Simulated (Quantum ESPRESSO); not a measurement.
# Cu2O (Cuprite) (Pn-3m) in Quantum ESPRESSO: a series of runs

One crystal, Cu2O (Cuprite), is run at these levels: PBE; tasks: single point, equation of state.

Everything below comes from runs of Quantum ESPRESSO 7.5. Logs are shortened: lines on timing, memory, paths and dates and some standing lists are left out, and cuts for length are marked.

**Experimental background.**

“Phonons, Nature of Bonding and Their Relation to Anomalous Thermal Expansion Behavior of M2O (M=Au, Ag, Cu)”, 2013, arxiv:1311.4701 quotes, for a bulk crystal of Cu2O: bulk modulus 112 GPa.

How close the calculation comes is told below.

### 1 Starting point

Symmetry: Pn-3m, No. 224, cubic system. Conventional cell: a = 4.260 Å, b = 4.260 Å, c = 4.260 Å, α = 90.00°, β = 90.00°, γ = 90.00°. Cu (site symmetry -3m) has 2 O at 1.84 Å as nearest neighbours. Around O (site symmetry -43m) lie 4 Cu at 1.84 Å.

### 2 Single point, PBE, 12.11 Å³/atom

File pw.in:

```
&CONTROL
  calculation = 'scf'
  prefix = 'pwscf'
  outdir = './tmp'
  pseudo_dir = './pseudo'
  tprnfor = .true.
  tstress = .true.
  disk_io = 'nowf'
/
&SYSTEM
  ibrav = 0
  nat = 6
  ntyp = 2
  ecutwfc = 45
  ecutrho = 360
  nbnd = 57
  occupations = 'smearing'
  smearing = 'fd'
  degauss = 0.00367493
/
&ELECTRONS
  conv_thr = 1.2d-09
  electron_maxstep = 120
  mixing_beta = 0.5
/
ATOMIC_SPECIES
Cu    63.5460 cu_pbe_v1.2.uspp.F.UPF
O     15.9990 o_pbe_v1.2.uspp.F.UPF
CELL_PARAMETERS angstrom
   4.1730368231    0.0000000000    0.0000000000
   0.0000000000    4.1730368231    0.0000000000
   0.0000000000    0.0000000000    4.1730368231
ATOMIC_POSITIONS crystal
Cu     0.7500000000    0.2500000000    0.7500000000
Cu     0.7500000000    0.7500000000    0.2500000000
Cu     0.2500000000    0.7500000000    0.7500000000
Cu     0.2500000000    0.2500000000    0.2500000000
O      0.5000000000    0.5000000000    0.5000000000
O      0.0000000000    0.0000000000    0.0000000000
K_POINTS automatic
6 6 6 0 0 0
```

Potentials or basis: GBRV 1.5 PBE.

Launch:

```bash
$ OMP_NUM_THREADS=1 mpirun -n 2 pw.x -nk 2 -in pw.in > pw.out
```

pw.out:

```text
This program is part of the open-source Quantum ESPRESSO suite
     for quantum simulation of materials; please cite
[... 6 lines left out ...]
     using ibrav=0 with symmetry is DISCOURAGED, use correct ibrav instead

     K-points division:     npool     =       2
     Subspace diagonalization in iterative solution of the eigenvalue problem:
     a serial algorithm will be used

     G-vector sticks info
     --------------------
     sticks:   dense  smooth     PW     G-vecs:    dense   smooth      PW
     Sum        1781     885    277                56619    20005    3407

     Using Slab Decomposition

     bravais-lattice index     =            0
     lattice parameter (alat)  =       7.8859  a.u.
     unit-cell volume          =     490.4032 (a.u.)^3
     number of atoms/cell      =            6
     number of atomic types    =            2
     number of electrons       =        88.00
     number of Kohn-Sham states=           57
     kinetic-energy cutoff     =      45.0000  Ry
     charge density cutoff     =     360.0000  Ry
     scf convergence threshold =      1.2E-09
     mixing beta               =       0.5000
     number of iterations used =            8  plain     mixing
     Exchange-correlation= SLA  PW   PBE  PBE
                           (   1   4   3   4   0   0   0)

     celldm(1)=   7.885897  celldm(2)=   0.000000  celldm(3)=   0.000000
     celldm(4)=   0.000000  celldm(5)=   0.000000  celldm(6)=   0.000000

     crystal axes: (cart. coord. in units of alat)
               a(1) = (   1.000000   0.000000   0.000000 )
               a(2) = (   0.000000   1.000000   0.000000 )
               a(3) = (   0.000000   0.000000   1.000000 )

     reciprocal axes: (cart. coord. in units 2 pi/alat)
               b(1) = (  1.000000  0.000000  0.000000 )
               b(2) = (  0.000000  1.000000  0.000000 )
               b(3) = (  0.000000  0.000000  1.000000 )

     PseudoPot. # 1 for Cu read from file:
     cu_pbe_v1.2.uspp.F.UPF
     Pseudo is Ultrasoft + core correction, Zval = 19.0
     Generated by new atomic code, or converted to UPF format
     Using radial grid of  867 points,  6 beta functions with:
                l(1) =   0
                l(2) =   0
                l(3) =   1
                l(4) =   1
                l(5) =   2
                l(6) =   2
     Q(r) pseudized with  8 coefficients,  rinner =    1.150   1.150   1.150
                                                       1.150   1.150

     PseudoPot. # 2 for O  read from file:
     o_pbe_v1.2.uspp.F.UPF
     Pseudo is Ultrasoft + core correction, Zval =  6.0
     Generated by new atomic code, or converted to UPF format
     Using radial grid of  737 points,  5 beta functions with:
                l(1) =   0
                l(2) =   0
                l(3) =   1
                l(4) =   1
                l(5) =   2
     Q(r) pseudized with  8 coefficients,  rinner =    0.900   0.900   0.900
                                                       0.900   0.900

     atomic species   valence    mass     pseudopotential
     Cu               19.00    63.54600     Cu( 1.00)
     O                 6.00    15.99900     O ( 1.00)

     48 Sym. Ops., with inversion, found (24 have fractional translation)

   Cartesian axes

     site n.     atom                  positions (alat units)
         1        Cu     tau(   1) = (   0.7500000   0.2500000   0.7500000  )
         2        Cu     tau(   2) = (   0.7500000   0.7500000   0.2500000  )
         3        Cu     tau(   3) = (   0.2500000   0.7500000   0.7500000  )
         4        Cu     tau(   4) = (   0.2500000   0.2500000   0.2500000  )
         5        O      tau(   5) = (   0.5000000   0.5000000   0.5000000  )
         6        O      tau(   6) = (   0.0000000   0.0000000   0.0000000  )

     number of k points=    20  Fermi-Dirac smearing, width (Ry)=  0.0037
                       cart. coord. in units 2pi/alat
        k(    1) = (   0.0000000   0.0000000   0.0000000), wk =   0.0092593
        k(    2) = (   0.0000000   0.0000000   0.1666667), wk =   0.0555556
        k(    3) = (   0.0000000   0.0000000   0.3333333), wk =   0.0555556
        k(    4) = (   0.0000000   0.0000000  -0.5000000), wk =   0.0277778
        k(    5) = (   0.0000000   0.1666667   0.1666667), wk =   0.1111111
        k(    6) = (   0.0000000   0.1666667   0.3333333), wk =   0.2222222
[... 12 lines left out ...]
        k(   19) = (   0.3333333  -0.5000000  -0.5000000), wk =   0.0555556
        k(   20) = (  -0.5000000  -0.5000000  -0.5000000), wk =   0.0092593

     Dense  grid:    56619 G-vectors     FFT dimensions: (  48,  48,  48)

     Smooth grid:    20005 G-vectors     FFT dimensions: (  36,  36,  36)

     Check: negative core charge=   -0.000002

     Initial potential from superposition of free atoms

     starting charge      84.0000, renormalised to      88.0000
     Starting wfcs are   60 randomized atomic wfcs

     Self-consistent Calculation

     iteration #  1     ecut=    45.00 Ry     beta= 0.50
     Davidson diagonalization with overlap
     ethr =  1.00E-02,  avg # of iterations =  4.0

     total energy              =   -1670.65404294 Ry
     estimated scf accuracy    <      16.51390752 Ry

     iteration #  2     ecut=    45.00 Ry     beta= 0.50
     Davidson diagonalization with overlap
     ethr =  1.00E-02,  avg # of iterations =  3.0
[... 127 lines left out ...]
     total energy              =   -1679.58997725 Ry
     estimated scf accuracy    <          2.0E-09 Ry

     iteration # 21     ecut=    45.00 Ry     beta= 0.50
     Davidson diagonalization with overlap
     ethr =  2.25E-12,  avg # of iterations =  2.8

     End of self-consistent calculation

          k = 0.0000 0.0000 0.0000 (  2517 PWs)   bands (ev):

  -100.5904-100.5882-100.5882-100.5882 -58.1773 -58.1575 -58.1575 -58.1575
   -57.9288 -57.9288 -57.9186 -57.9186 -57.9186 -57.9141 -57.9141 -57.9141
    -9.0559  -8.1745   3.8058   3.8058   3.8058   6.3566   6.4381   6.4381
     6.4381   8.3151   8.3151   8.4712   8.4712   8.4712   9.4422   9.4422
     9.5762   9.5762   9.5762   9.7145   9.7145   9.7145   9.9622   9.9622
     9.9622  11.6804  11.6804  11.6804  12.3964  12.6457  12.6457  19.9748
    19.9748  19.9748  21.1229  21.1229  21.1229  22.5299  24.6914  24.6920
    24.7508
[... 80 lines left out ...]
  -100.5890-100.5890-100.5884-100.5884 -58.1676 -58.1676 -58.1573 -58.1573
   -57.9242 -57.9242 -57.9218 -57.9218 -57.9172 -57.9172 -57.9149 -57.9149
    -8.5937  -8.5937   3.8097   3.8097   4.9104   4.9104   5.5326   5.5326
     8.1944   8.1944   8.6817   8.6817   9.0888   9.0888   9.1086   9.1086
     9.3128   9.3128   9.5841   9.5841   9.6164   9.6164   9.9952   9.9952
    10.2824  10.2824  11.0213  11.0213  13.8459  13.8459  15.6045  15.6045
    18.8129  18.8129  19.5952  19.5952  23.8609  23.8609  24.5539  24.5540
    24.7407

          k = 0.0000-0.5000-0.5000 (  2496 PWs)   bands (ev):

  -100.5888-100.5888-100.5886-100.5886 -58.1676 -58.1676 -58.1573 -58.1573
   -57.9245 -57.9245 -57.9212 -57.9212 -57.9177 -57.9177 -57.9145 -57.9145
    -8.5869  -8.5869   3.6948   3.6948   4.9336   4.9336   5.6189   5.6189
     8.3575   8.3575   8.5984   8.5984   9.1262   9.1262   9.1746   9.1746
     9.2265   9.2265   9.5559   9.5559   9.5740   9.5740  10.0287  10.0287
    10.3207  10.3207  10.9581  10.9581  13.6166  13.6166  15.6404  15.6404
    18.6380  18.6380  20.1574  20.1574  22.9144  22.9144  24.5114  24.5114
    25.6869

          k = 0.1667 0.1667 0.1667 (  2515 PWs)   bands (ev):
[... 45 lines left out ...]
  -100.5890-100.5889-100.5885-100.5884 -58.1721 -58.1631 -58.1574 -58.1573
   -57.9256 -57.9250 -57.9237 -57.9193 -57.9165 -57.9160 -57.9149 -57.9148
    -8.7105  -8.4622   3.7986   3.8989   4.4423   5.2486   5.5030   5.5380
     8.0882   8.2401   8.4754   8.8838   9.0348   9.0971   9.1652   9.1911
     9.2499   9.3571   9.5539   9.6047   9.6853   9.7362   9.8682   9.9887
    10.2914  10.4172  10.9390  11.0292  13.6660  14.5813  15.1220  15.7289
    17.2219  17.5801  21.4328  21.6525  22.3690  22.8677  24.7573  24.7814
    25.6128

          k = 0.1667-0.5000-0.5000 (  2500 PWs)   bands (ev):

  -100.5888-100.5887-100.5886-100.5886 -58.1728 -58.1625 -58.1573 -58.1573
   -57.9256 -57.9256 -57.9245 -57.9179 -57.9166 -57.9166 -57.9145 -57.9144
    -8.7230  -8.4355   3.7487   3.7487   4.4906   5.2488   5.5820   5.5820
     8.2753   8.2753   8.2952   8.8824   9.0492   9.1259   9.1259   9.2752
     9.3161   9.3161   9.5168   9.5578   9.6724   9.7275   9.9358   9.9358
    10.4506  10.4506  10.8576  11.0003  13.2455  14.6555  15.3474  15.3474
    17.4852  17.4852  21.4868  22.0743  22.1366  22.1366  25.0887  25.6439
    26.0460

          k = 0.3333 0.3333 0.3333 (  2485 PWs)   bands (ev):
[... 12 lines left out ...]
  -100.5889-100.5888-100.5886-100.5885 -58.1753 -58.1598 -58.1574 -58.1573
   -57.9270 -57.9265 -57.9258 -57.9168 -57.9150 -57.9150 -57.9149 -57.9146
    -8.7875  -8.3552   3.8381   3.9951   4.0568   5.4012   5.4897   5.5205
     8.0726   8.1860   8.2884   8.9321   8.9463   9.1196   9.1598   9.2484
     9.3760   9.4149   9.5407   9.7135   9.7475   9.7982   9.8255   9.8338
    10.5700  10.6414  10.7891  11.0342  14.0149  14.2860  14.7848  15.9236
    16.5300  16.9937  20.5488  21.2737  23.9699  24.4152  25.3409  25.3614
    26.5450

          k = 0.3333-0.5000-0.5000 (  2468 PWs)   bands (ev):

  -100.5889-100.5886-100.5886-100.5886 -58.1765 -58.1587 -58.1573 -58.1573
   -57.9271 -57.9271 -57.9269 -57.9154 -57.9150 -57.9150 -57.9146 -57.9143
    -8.8140  -8.3135   3.8626   3.8626   4.0857   5.4190   5.5095   5.5095
     8.1451   8.1550   8.1550   8.9048   8.9094   9.1441   9.1441   9.1850
     9.4807   9.4807   9.5151   9.6777   9.7830   9.7830   9.8377   9.8554
    10.7165  10.7985  10.7985  11.0339  13.6253  14.4878  14.4878  15.9446
    16.8832  16.8832  19.8204  20.6630  25.1320  25.1320  25.6948  25.8138
    26.6891

          k =-0.5000-0.5000-0.5000 (  2512 PWs)   bands (ev):

  -100.5889-100.5886-100.5886-100.5886 -58.1780 -58.1574 -58.1574 -58.1574
   -57.9278 -57.9278 -57.9278 -57.9146 -57.9146 -57.9143 -57.9143 -57.9143
    -8.8457  -8.2662   3.9230   3.9230   3.9230   5.4736   5.4736   5.4736
     8.1065   8.1065   8.1065   8.8581   8.8581   9.1443   9.1443   9.1443
     9.5202   9.5202   9.5202   9.7303   9.7303   9.7303   9.9034   9.9034
    10.6609  11.0491  11.0491  11.0491  13.9745  13.9745  13.9745  16.7842
    16.7842  16.7842  18.8680  19.9949  25.9373  25.9373  27.1660  27.1660
    27.1660

     the Fermi energy is    12.0837 ev

!    total energy              =   -1679.58997725 Ry
     estimated scf accuracy    <          5.8E-10 Ry
     smearing contrib. (-TS)   =      -0.00000123 Ry
     internal energy E=F+TS    =   -1679.58997602 Ry

     The total energy is F=E-TS. E is the sum of the following terms:
     one-electron contribution =   -1269.02622921 Ry
     hartree contribution      =     678.52935496 Ry
     xc contribution           =    -169.95242340 Ry
     ewald contribution        =    -919.14067837 Ry

     convergence has been achieved in  21 iterations

     Forces acting on atoms (cartesian axes, Ry/au):

     atom    1 type  1   force =     0.00000000   -0.00000000    0.00000000
     atom    2 type  1   force =     0.00000000    0.00000000   -0.00000000
     atom    3 type  1   force =    -0.00000000    0.00000000   -0.00000000
     atom    4 type  1   force =     0.00000000   -0.00000000   -0.00000000
     atom    5 type  2   force =     0.00000000    0.00000000    0.00000000
     atom    6 type  2   force =     0.00000000    0.00000000    0.00000000

     Total force =     0.000000     Total SCF correction =     0.000000

     Computing stress (Cartesian axis) and pressure

          total   stress  (Ry/bohr**3)                   (kbar)     P=      124.57
   0.00084681   0.00000000   0.00000000          124.57        0.00        0.00
   0.00000000   0.00084681   0.00000000            0.00      124.57        0.00
   0.00000000   0.00000000   0.00084681            0.00        0.00      124.57

=------------------------------------------------------------------------------=
   JOB DONE.
=------------------------------------------------------------------------------=
```

Wall time 67 s (2 MPI ranks of Arm Neoverse V1, shared host); peak memory 0.36 GiB.

What came out:

```
Free energy            : -22851.9858 eV
Pressure               : 12.5 GPa
Band gap on the k mesh : 0.72 eV, direct
```

### 3 Single point, PBE, 12.37 Å³/atom

pw.in, as its differences from that of step 2:

```diff
@@ -29,5 +29,5 @@
 CELL_PARAMETERS angstrom
-   4.1730368231    0.0000000000    0.0000000000
-   0.0000000000    4.1730368231    0.0000000000
-   0.0000000000    0.0000000000    4.1730368231
+   4.2024253747    0.0000000000    0.0000000000
+   0.0000000000    4.2024253747    0.0000000000
+   0.0000000000    0.0000000000    4.2024253747
 ATOMIC_POSITIONS crystal
```

Potentials or basis: GBRV 1.5 PBE.

Launch:

```bash
$ OMP_NUM_THREADS=1 mpirun -n 2 pw.x -nk 2 -in pw.in > pw.out
```

Run time: 70 s. Hardware: 2 MPI ranks of Arm Neoverse V1, shared host; peak memory 0.36 GiB.

The run converged. Its results:

| Property | Result |
| --- | --- |
| Free energy | -22852.0970 eV |
| Pressure | 9.0 GPa |
| Band gap on the k mesh | 0.66 eV, direct |

### 4 Single point, PBE, 12.63 Å³/atom

pw.in, as its differences from that of step 3:

```diff
@@ -29,5 +29,5 @@
 CELL_PARAMETERS angstrom
-   4.2024253747    0.0000000000    0.0000000000
-   0.0000000000    4.2024253747    0.0000000000
-   0.0000000000    0.0000000000    4.2024253747
+   4.2314085345    0.0000000000    0.0000000000
+   0.0000000000    4.2314085345    0.0000000000
+   0.0000000000    0.0000000000    4.2314085345
 ATOMIC_POSITIONS crystal
```

Launch:

```bash
$ OMP_NUM_THREADS=1 mpirun -n 2 pw.x -nk 2 -in pw.in > pw.out
```

It took 86 s on 2 MPI ranks of Arm Neoverse V1, shared host; peak memory 0.36 GiB.

It converged, with:

```yaml
Free_energy: -22852.1766 eV
Pressure: 5.9 GPa
Band_gap_on_the_k_mesh: 0.61 eV, direct
```

### 5 Single point, PBE, 12.88 Å³/atom

pw.in, as its differences from that of step 4:

```diff
@@ -29,5 +29,5 @@
 CELL_PARAMETERS angstrom
-   4.2314085345    0.0000000000    0.0000000000
-   0.0000000000    4.2314085345    0.0000000000
-   0.0000000000    0.0000000000    4.2314085345
+   4.2600000000    0.0000000000    0.0000000000
+   0.0000000000    4.2600000000    0.0000000000
+   0.0000000000    0.0000000000    4.2600000000
 ATOMIC_POSITIONS crystal
```

Launch:

```bash
$ OMP_NUM_THREADS=1 mpirun -n 2 pw.x -nk 2 -in pw.in > pw.out
```

It took 90 s on 2 MPI ranks of Arm Neoverse V1, shared host; peak memory 0.36 GiB.

Results (log left out):

```yaml
Free_energy: -22852.2281 eV
Pressure: 3.2 GPa
Band_gap_on_the_k_mesh: 0.56 eV, direct
```

### 6 Single point, PBE, 13.14 Å³/atom

pw.in, as its differences from that of step 5:

```diff
@@ -29,5 +29,5 @@
 CELL_PARAMETERS angstrom
-   4.2600000000    0.0000000000    0.0000000000
-   0.0000000000    4.2600000000    0.0000000000
-   0.0000000000    0.0000000000    4.2600000000
+   4.2882127427    0.0000000000    0.0000000000
+   0.0000000000    4.2882127427    0.0000000000
+   0.0000000000    0.0000000000    4.2882127427
 ATOMIC_POSITIONS crystal
```

Potentials or basis: GBRV 1.5 PBE.

Launch:

```bash
$ OMP_NUM_THREADS=1 mpirun -n 2 pw.x -nk 2 -in pw.in > pw.out
```

It took 89 s on 2 MPI ranks of Arm Neoverse V1, shared host; peak memory 0.38 GiB.

The run converged. Its results:

```yaml
Free_energy: -22852.2545 eV
Pressure: 0.7 GPa
Band_gap_on_the_k_mesh: 0.52 eV, direct
```

### 7 Single point, PBE, 13.40 Å³/atom

pw.in, as its differences from that of step 6:

```diff
@@ -29,5 +29,5 @@
 CELL_PARAMETERS angstrom
-   4.2882127427    0.0000000000    0.0000000000
-   0.0000000000    4.2882127427    0.0000000000
-   0.0000000000    0.0000000000    4.2882127427
+   4.3160590603    0.0000000000    0.0000000000
+   0.0000000000    4.3160590603    0.0000000000
+   0.0000000000    0.0000000000    4.3160590603
 ATOMIC_POSITIONS crystal
```

Launch:

```bash
$ OMP_NUM_THREADS=1 mpirun -n 2 pw.x -nk 2 -in pw.in > pw.out
```

Wall time 69 s (2 MPI ranks of Arm Neoverse V1, shared host); peak memory 0.38 GiB.

It converged, with:

* Free energy: -22852.2583 eV
* Pressure: -1.5 GPa
* Band gap on the k mesh: 0.48 eV, direct

### 8 Single point, PBE, 13.66 Å³/atom

pw.in, as its differences from that of step 7:

```diff
@@ -29,5 +29,5 @@
 CELL_PARAMETERS angstrom
-   4.3160590603    0.0000000000    0.0000000000
-   0.0000000000    4.3160590603    0.0000000000
-   0.0000000000    0.0000000000    4.3160590603
+   4.3435506235    0.0000000000    0.0000000000
+   0.0000000000    4.3435506235    0.0000000000
+   0.0000000000    0.0000000000    4.3435506235
 ATOMIC_POSITIONS crystal
```

Launch:

```bash
$ OMP_NUM_THREADS=1 mpirun -n 2 pw.x -nk 2 -in pw.in > pw.out
```

It took 69 s on 2 MPI ranks of Arm Neoverse V1, shared host; peak memory 0.4 GiB.

Results (log left out):

* Free energy: -22852.2416 eV
* Pressure: -3.4 GPa
* Band gap on the k mesh: 0.44 eV, direct

### 9 Equation of state, PBE

Potentials or basis: GBRV 1.5 PBE.

No new run: the results of the series are fitted here.

Results:

```
Equilibrium volume                      : 13.32 Å³/atom
Bulk modulus                            : 112 GPa
Pressure derivative of the bulk modulus : 4.6
```

Energy against volume, from the lowest point:
| volume (Å³/atom) | energy (meV/atom) |
| --- | --- |
| 12.112 | 45.41 |
| 12.369 | 26.88 |
| 12.627 | 13.61 |
| 12.885 | 5.03 |
| 13.142 | 0.63 |
| 13.400 | 0.00 |
| 13.658 | 2.77 |

Caveat: the run has no spin polarisation. PBE usually gives volumes a little too large and moduli too small.

### 10 Against experiment

Step 9. A measured bulk modulus of Cu2O is 112 GPa (quoted in “Phonons, Nature of Bonding and Their Relation to Anomalous Thermal Expansion Behavior of M2O (M=Au, Ag, Cu)”, 2013, arxiv:1311.4701); the calculated 112 GPa misses it by +0.4 %. The fit is for a static lattice scaled at fixed shape and fixed fractional positions.
